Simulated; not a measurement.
# CuO (Tenorite) (Cc): notebook

Runs on CuO (Tenorite). Level: PBEsol+U. Tasks: band structure.

Everything below comes from runs of the program. Logs are shortened: lines on timing, memory, paths and dates and some standing lists are left out, and cuts for length are marked.

## (1) Starting point

It takes space group Cc (No. 9, monoclinic). Conventional cell: a = 4.689 Å, b = 3.427 Å, c = 5.132 Å, α = 90.00°, β = 99.65°, γ = 90.00°. Cu (site symmetry 1) has 4 O at 1.91 to 2.02 Å as nearest neighbours. O (site symmetry 1) is surrounded by 4 Cu at 1.91 to 2.02 Å.

## (2) Band structure, PBEsol+U

File input.yaml:

```yaml
crystal:
  lattice:
    - [2.34465, -1.7134, 0.0]
    - [2.34465, 1.7134, 0.0]
    - [-0.8605543552, 0.0, 5.0594363927]
  atoms:
    - { symbol: Cu, position: [0.4968, 0.0032, 0.5] }
    - { symbol: Cu, position: [0.0032, 0.4968, 0.0] }
    - { symbol: O, position: [0.4056, 0.5714, 0.7537] }
    - { symbol: O, position: [0.5714, 0.4056, 0.2537] }
hamiltonian:
  xc: pbesol
  pseudopotentials: { kind: paw }
  hubbard: { sites: [{ species: Cu, l: d, u_eff: 5.0 }] }
kpoints:
  mp_grid: { grid: [10, 10, 5] }
  band_path:
    path:
      - [[0.0, 0.0, 0.0], [-0.5, -0.5, 0.0], [-0.5249462874, -0.5249462874, 0.3256415493], [-0.5, -0.5, 0.5], [-0.6336780905, -0.3663219095, 0.5]]
      - [[-0.3663219095, 0.3663219095, 0.5], [0.0, 0.0, 0.5], [-0.4750537126, -0.4750537126, 0.6743584507]]
      - [[-0.5, -0.5, 0.0], [-0.6126314136, -0.3873685864, 0.0]]
      - [[-0.3873685864, 0.3873685864, 0.0], [0.0, 0.0, 0.0], [-0.5, 0.0, 0.0]]
      - [[-0.5, 0.0, 0.5], [0.0, 0.0, 0.0]]
    npoints: 14
scf:
  occupations: { method: fermi_dirac, width: 0.05 }
  n_extra_bands: 10
output:
  forces: true
  stress: true
  eigenvalues: true
  fatbands: false
  write_density: true
  write_potential: true
  elf: true
  volumetric_format: npy
```

Potentials or basis: built-in PAW.

On the command line:

```
$ dft run input.yaml --threads 2 --pin off --max-ram 5632MiB --backend cpu --events-out ev --progress --plain --runs-dir out
```

The log of the run:

```text
Warning: RAYON_NUM_THREADS=2 ignored (pool sized by the plan → 2); use --threads N
Cu: projections on atomic orbitals take those of the free atom [Ne] 3s2 3p6 3d10 4s1, of charge +0.00 (hamiltonian.pseudopotentials.projection_atoms); the dataset's partial waves leave at most 2.0e-6 of an orbital's norm unspanned inside its sphere
O: projections on atomic orbitals take those of the free atom [He] 2s2 2p4, of charge +0.00 (hamiltonian.pseudopotentials.projection_atoms); the dataset's partial waves leave at most 1.9e-8 of an orbital's norm unspanned inside its sphere
scf.n_extra_bands = 10 over 25 filled bands (N_el = 50.0): the run solves 35 bands
Engine: dft, x86_64-unknown-linux-gnu
Pseudopotentials: kind: paw
Pseudopotential: Cu, paw, valence charge 19, recommended cutoff 420 eV (normal), Cu.paw
Pseudopotential: O, paw, valence charge 6, recommended cutoff 420 eV (normal), O.paw
Functional definition: PBEsol
  exchange = pbesol_x
  correlation = pbesol_c
Crystal: 4 atoms, lattice volume = 40.651 Å³
Basis set: ecut = 420 eV, 789 PW (Γ), exchange–correlation on 40×40×72 points (8 copies of the dense FFT grid, shifted against one another)
Bands: 35, of which v1, the nominal top of the filled ones, is band 25 counted from 1 (24 counted from 0)
Symmetry: 2 space group operations
Space group: Cc (ITA 9), of the structure as read, at distance tolerance 3.4e-5 Å
k-points: 141 of 500 (time reversal used)
Non-local potential: Cu, projectors of the file, l = 0: 3, l = 1: 2, l = 2: 3, l = 3: 1
Non-local potential: O, projectors of the file, l = 0: 2, l = 1: 2, l = 2: 1
PAW form: soft (Blöchl's): semilocal exchange-correlation on the pseudo side does not see the compensation charge
PAW frozen core: Cu, regenerated for the run's functional, and the local potential with it (the file was generated under x = pbe(κ = 0.804, μ = 0.2195149727645171), c = pbe(β = 0.06672455060314922))
PAW frozen core: O, regenerated for the run's functional, and the local potential with it (the file was generated under x = pbe(κ = 0.804, μ = 0.2195149727645171), c = pbe(β = 0.06672455060314922))
PAW one-centre angular grid: Cu, 590 points (default); XC on 64 Gauss nodes
PAW one-centre angular grid: O, 110 points (default); XC on 64 Gauss nodes
Initial density: superposition of atomic densities (chi_scale 0.1, normalization cell, long waves of neutral atoms under a Hubbard term (reshape's long-wave potential 0.00 eV rms, cloud 1.98 Å wide))
Initial wavefunctions: pseudopotential atomic-orbital guess
Functional: x = pbesol(κ = 0.804, μ = 0.12345679012345678), c = pbesol(β = 0.046)
SCF iter   1: F=—  HF=-14294.059920 eV  |F-HF|=—  |Δ(HF+E_count)|=         —  Δρ=8.75e-2  dr2=2.13e0  ethr=3.10e-3  ⟨swp⟩=5.1  Hψ=18189  notcnv=0  defer=102
preconditioner: auto → Kerker (q_TF=auto, 2.824 Å⁻¹)  [metal: Δε(μ)=0.009 eV  Ē_g=17.007 eV  σ=0.050 eV  W_gap=0.05  n_scr=20 (ndim 8)  ℏωp=34.0 eV  f_vac=0.000  D(μ)=1.85/eV (n_scr^D=20)]
SCF iter   2: F=—  HF=-14294.059812 eV  |F-HF|=—  |Δ(HF+E_count)|=   1.08e-4  Δρ=6.60e-2  dr2=7.53e-1  ethr=3.10e-3  ⟨swp⟩=2.2  Hψ=8581  notcnv=0  defer=460
SCF iter   3: F=—  HF=-14294.054962 eV  |F-HF|=—  |Δ(HF+E_count)|=   4.85e-3  Δρ=2.19e-2  dr2=4.32e-2  ethr=1.51e-3  ⟨swp⟩=2.0  Hψ=8847  notcnv=0  defer=454
SCF iter   4: F=—  HF=-14294.219595 eV  |F-HF|=—  |Δ(HF+E_count)|=   1.65e-1  Δρ=2.52e-2  dr2=1.50e-1  ethr=8.64e-5  ⟨swp⟩=2.1  Hψ=8368  notcnv=0  defer=454
SCF iter   5: F=—  HF=-14294.195936 eV  |F-HF|=—  |Δ(HF+E_count)|=   2.37e-2  Δρ=2.15e-3  dr2=1.30e-3  ethr=8.64e-5  ⟨swp⟩=2.0  Hψ=9030  notcnv=0  defer=458
SCF iter   6: F=—  HF=-14294.197684 eV  |F-HF|=—  |Δ(HF+E_count)|=   1.75e-3  Δρ=1.01e-3  dr2=1.62e-4  ethr=2.59e-6  ⟨swp⟩=2.0  Hψ=7865  notcnv=0  defer=458
SCF iter   7: F=—  HF=-14294.197848 eV  |F-HF|=—  |Δ(HF+E_count)|=   1.64e-4  Δρ=1.75e-4  dr2=1.05e-5  ethr=3.25e-7  ⟨swp⟩=2.0  Hψ=6565  notcnv=0  defer=458
SCF iter   8: F=—  HF=-14294.197854 eV  |F-HF|=—  |Δ(HF+E_count)|=   6.08e-6  Δρ=4.68e-5  dr2=1.04e-6  ethr=2.09e-8  ⟨swp⟩=2.0  Hψ=6793  notcnv=0  defer=458
SCF iter   9: F=-14294.197854 eV  HF=-14294.197854 eV  |F-HF|=9.32e-9  |Δ(HF+E_count)|=   3.16e-7  Δρ=1.26e-5  dr2=6.56e-8  ethr=2.00e-10  ⟨swp⟩=9.8  Hψ=34065  notcnv=0
SCF 1 converged in 9 iterations: F = -14294.197854 eV  dr2 = 6.56e-8
NSCF: frozen V_eff on 145 k-points
SCF converged after 9 iterations
Free energy (F): -14294.197854 eV
Harris-Foulkes:  -14294.197854 eV  (|F-HF|=9.32e-9)
Internal energy: -14294.180648 eV  (E = F + TS)
E sigma→0 (E₀):  -14294.189251 eV
Entropy (-TS):   -0.017207 eV (-4.302 meV/atom)
Fermi energy:    11.437856 eV
--- Per-component energies (eV) ---
  E_band       = -890.337191
  E_kinetic    = 943.002647
  E_local      = -9696.229622  (includes V_loc(G=0)·N_el)
  E_nonlocal   = 892.815529
  E_hartree    = 4204.067145
  E_xc         = -319.849887
  E_vxc        = -412.660179  (∫ρ·V_xc dr)
  E_hubbard    = 1.993329  (on-site DFT+U / exact-exchange correction)
  E_vhub       = -43.591566  (the Hubbard potential's part of the band-sum identity)
  E_paw        = -3563.630769  (= ΣΔE_a)
  E_vpaw       = -981.794450  (= ΣTr[D̂ρ^β])
  E_aug_tail   = 0.005377  (compensation charges beyond the density's cutoff)
  E_ewald      = -6756.837377
  E_core_change = 0.482980  (= ΣΔE_core)
  E_smearing   = -0.017207  (= −TS)
  E_closure    = -0.000000  (closes the sum)
  Σ components = -14294.197854   (vs F -14294.197854, Δ=0.00e0)
--- Forces (eV/Å), atoms counted from 1 ---
  atom   1  Cu    -0.65623068    -0.35754945     0.25894468
  atom   2  Cu    -0.65623068     0.35754945     0.25894468
  atom   3  O      0.65621888    -0.28183040    -0.25894026
  atom   4  O      0.65621888     0.28183040    -0.25894026
  max |Σ_I F_I| component: 2.36e-5 eV/Å
--- Stress (GPa, compression-positive) ---
       -0.190705       0.000000      -1.517489
        0.000000       0.862061       0.000000
       -1.517481       0.000000      -1.434916
  P = ⅓ Tr σ = -0.2545 GPa (-2.545 kbar)
--- Band table (eV; the first three rows and the last of 141) ---
  k-point 0: bands = ["-99.6836", "-99.6826", "-57.3689", "-57.3682", "-57.3603", "-57.3504", "-56.9501", "-56.9496", "-8.0677", "-6.6929", "3.1919", "5.6317", "5.8610", "6.8462", "7.0679", "7.1869", "7.3782", "7.7271", "7.8603", "7.9642", "8.6797", "8.7880", "8.9875", "9.2171", "11.6995", "12.4276", "13.4036", "17.8738", "20.0103", "25.2225", "27.5449", "28.1917", "28.6543", "28.9945", "30.0332"]
  k-point 1: bands = ["-99.6834", "-99.6826", "-57.3688", "-57.3683", "-57.3594", "-57.3514", "-56.9501", "-56.9496", "-7.9568", "-6.8511", "3.5467", "5.7396", "5.9140", "6.5945", "6.9355", "7.1236", "7.4073", "7.5617", "7.7487", "7.8149", "8.7156", "8.7192", "9.1281", "9.2820", "11.6683", "12.2801", "13.9699", "17.2917", "20.8605", "25.2631", "27.0273", "27.1216", "28.7231", "29.2022", "30.4296"]
  k-point 2: bands = ["-99.6829", "-99.6826", "-57.3687", "-57.3685", "-57.3569", "-57.3538", "-56.9499", "-56.9498", "-7.6503", "-7.2318", "4.4813", "5.6131", "6.0289", "6.1807", "6.6575", "6.7392", "7.4787", "7.4956", "7.6443", "7.7174", "8.4038", "8.5145", "9.5384", "9.6551", "11.6646", "11.9306", "15.1082", "16.2661", "22.5786", "24.5240", "26.0331", "26.4521", "28.9360", "29.2277", "30.3491"]
  k-point 140: bands = ["-99.6817", "-99.6812", "-57.3836", "-57.3826", "-57.3545", "-57.3529", "-56.9589", "-56.9580", "-6.6807", "-6.6177", "4.4918", "5.1446", "5.3050", "5.6253", "6.2497", "6.3831", "7.1857", "7.4644", "7.8466", "7.8659", "8.7710", "9.0379", "9.3458", "9.6922", "10.6540", "11.4116", "16.5822", "17.7541", "20.5868", "21.2273", "24.5989", "24.7250", "27.5169", "27.6910", "27.9723"]
Occupation matrices written to <dir>
```

Run time: 18 s. Hardware: 2 threads of Intel Xeon Platinum 8259CL at 2.50GHz (Skylake/Cascade Lake), shared host; peak memory 0.63 GiB.

What came out:

```yaml
Free_energy: -14294.1979 eV
Pressure: -0.3 GPa
Largest_force: 0.791 eV/Å
Band_gap_on_the_k_mesh: none (metal or under the smearing width)
```

Forces in eV/Å, atoms in the order of the input:
```
Cu  -0.656 -0.358  0.259
Cu  -0.656  0.358  0.259
O    0.656 -0.282 -0.259
O    0.656  0.282 -0.259
```

Levels at the corners of the path, in eV from the Fermi level:
```csv
point,band 23,band 24,band 25,band 26,band 27,band 28
Γ,-2.45,-2.22,0.26,0.99,1.97,6.44
Y,-2.06,-2.05,-0.97,1.16,3.82,7.57
F,-2.19,-1.79,-0.83,0.22,4.73,6.65
L,-1.89,-1.89,-0.44,-0.44,5.71,5.71
I,-2.20,-2.20,-0.34,-0.34,6.33,6.33
I1,-2.20,-2.20,-0.34,-0.34,6.33,6.33
Z,-1.78,-1.78,0.33,0.33,4.26,4.26
F1,-2.19,-1.79,-0.83,0.22,4.73,6.65
Y,-2.06,-2.05,-0.97,1.16,3.82,7.57
X1,-2.14,-1.87,-1.55,0.99,5.31,7.70
X,-2.14,-1.87,-1.55,0.99,5.31,7.70
Γ,-2.45,-2.22,0.26,0.99,1.97,6.44
N,-2.21,-1.77,0.03,0.37,5.37,6.74
M,-2.63,-2.46,-0.19,0.79,5.56,6.99
Γ,-2.45,-2.22,0.26,0.99,1.97,6.44
```

Eigenvalues of the final occupation matrices:
| site | spin | trace | eigenvalues |
| --- | --- | --- | --- |
| site 1 | 1 | 4.76 | 0.79 0.98 0.99 1.00 1.00 |
| site 2 | 1 | 4.76 | 0.79 0.98 0.99 1.00 1.00 |

Caveat: the pressure holds a Pulay correction of +0.8 GPa for the finite cutoff; the run has no spin polarisation; U without spin polarisation on a metal has little footing; the PAW data sets come from PBE, with cores solved anew for the run's functional, which leaves a small shift of forces and pressure.

## (3) Band structure, PBEsol+U

input.yaml: that of step 2 with these lines changed.

```diff
@@ -13,3 +13,3 @@
   pseudopotentials: { kind: paw }
-  hubbard: { sites: [{ species: Cu, l: d, u_eff: 5.0 }] }
+  hubbard: { sites: [{ species: Cu, l: d, u_eff: 6.0 }] }
 kpoints:
@@ -32,5 +32 @@
   fatbands: false
-  write_density: true
-  write_potential: true
-  elf: true
-  volumetric_format: npy
```

Potentials or basis: built-in PAW.

On the command line:

```
$ dft run input.yaml --threads 2 --pin off --max-ram 5632MiB --backend cpu --events-out ev --progress --plain --runs-dir out
```

It took 18 s on 2 threads of Intel Xeon Platinum 8259CL at 2.50GHz (Skylake/Cascade Lake), shared host; peak memory 0.55 GiB.

Results (log left out):

```
Free energy            : -14293.8059 eV
Pressure               : 0.4 GPa
Largest force          : 0.805 eV/Å
Band gap on the k mesh : none (metal or under the smearing width)
```

Forces in eV/Å, atoms in the order of the input:
```
Cu  -0.667 -0.365  0.264
Cu  -0.667  0.365  0.264
O    0.667 -0.257 -0.264
O    0.667  0.257 -0.264
```

Stress tensor (GPa, compression positive):
```
 0.56  0.00 -1.61
 0.00  1.26  0.00
-1.61  0.00 -0.68
```

Levels at the corners of the path, in eV from the Fermi level:
```csv
point,band 21,band 22,band 23,band 24,band 25,band 26,band 27,band 28,band 29,band 30
Γ,-2.80,-2.58,-2.49,-2.15,0.27,1.00,2.05,6.55,8.68,13.91
Y,-3.68,-3.37,-2.20,-2.14,-1.02,1.17,3.94,7.70,9.17,10.51
F,-2.98,-2.53,-2.32,-1.86,-0.86,0.23,4.85,6.77,9.35,10.06
L,-2.64,-2.64,-1.95,-1.95,-0.46,-0.46,5.84,5.84,9.60,9.60
I,-2.74,-2.74,-2.29,-2.29,-0.35,-0.35,6.45,6.45,9.67,9.67
I1,-2.74,-2.74,-2.29,-2.29,-0.35,-0.35,6.45,6.45,9.67,9.67
Z,-3.10,-3.10,-1.77,-1.77,0.34,0.34,4.35,4.35,12.25,12.25
F1,-2.98,-2.53,-2.32,-1.86,-0.86,0.23,4.85,6.77,9.35,10.06
Y,-3.68,-3.37,-2.20,-2.14,-1.02,1.17,3.94,7.70,9.17,10.51
X1,-3.39,-2.99,-2.27,-1.93,-1.60,1.00,5.42,7.83,8.34,10.36
X,-3.39,-2.99,-2.27,-1.93,-1.60,1.00,5.42,7.83,8.34,10.36
Γ,-2.80,-2.58,-2.49,-2.15,0.27,1.00,2.05,6.55,8.68,13.91
N,-3.36,-2.58,-2.31,-1.77,0.04,0.38,5.49,6.86,7.46,11.63
M,-3.74,-2.83,-2.59,-2.58,-0.21,0.79,5.67,7.10,8.59,9.11
Γ,-2.80,-2.58,-2.49,-2.15,0.27,1.00,2.05,6.55,8.68,13.91
```

Eigenvalues of the final occupation matrices:
```csv
site,spin,trace,eigenvalues
site 1,1,4.77,0.80 0.98 0.99 1.00 1.00
site 2,1,4.77,0.80 0.98 0.99 1.00 1.00
```

Caveat: the pressure holds a Pulay correction of +0.8 GPa for the finite cutoff; the run has no spin polarisation; U without spin polarisation on a metal has little footing; the PAW data sets come from PBE, with cores solved anew for the run's functional, which leaves a small shift of forces and pressure.

(Continued in part 2 of 2.)
